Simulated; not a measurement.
**SrAlSi: a fit and a missing row**

SrAlSi, P-6m2, a = 4.269 Å, c = 4.741 Å. The structure is a Materials Project entry; whether it is the stable form wasn't checked. The program: PBE, PAW, 420 eV, Γ-centred 12×12×10 mesh on 3 atoms, Gaussian smearing 0.10 eV; no spin polarisation. Shape and atoms are relaxed at each volume; pressure is positive in compression.

```
V (Å³/atom) P (GPa)
     21.946     8.04
     22.694     5.55
     23.442     3.41
     24.191     1.58
     24.939     0.00
     25.687    -1.35
     26.435    -2.50
     27.433        ?
```

Problem. Take V0 = 24.939 Å³/atom, fit the third-order Birch–Murnaghan form to the other rows, and predict the missing pressure.

Solution. With the Eulerian strain f = ½[(V0/V)^(2/3) − 1] and y = P/[3f(1 + 2f)^(5/2)], the form is the line y = B0 + 1.5 B0 (B0′ − 4) f. Rows (f, y): 0.04448, 48.7; 0.03245, 48.7; 0.02107, 48.7; 0.01025, 48.8; -0.00975, 48.5; -0.01905, 48.2. Means f = 0.01324, y = 48.600; Σ(Δf)² = 0.002986, ΣΔfΔy = 0.02045; the slope is their ratio. y = 48.51 + 6.846 f GPa, so B0 = 48.5 GPa and B0′ = 4 + 2 × (6.846)/(3 × 48.51) = 4.09. At V = 27.433, f = -0.03078, y = 48.30 and P = -3.80 GPa. The run gave -3.78 GPa, so the fit is 0.02 GPa too low, a small miss on the scale of the series. The form still works here, 22 % of the fitted range beyond its end.

Wall-clock times with 3 atoms in the input, where recorded: PBE cell relaxation, 42 s; PBE fixed-volume relaxation (7 runs), 40 to 60 s each. They ran on one thread (processor not recorded). The times give a sense of scale, and aren't a controlled comparison. The program was a development build.
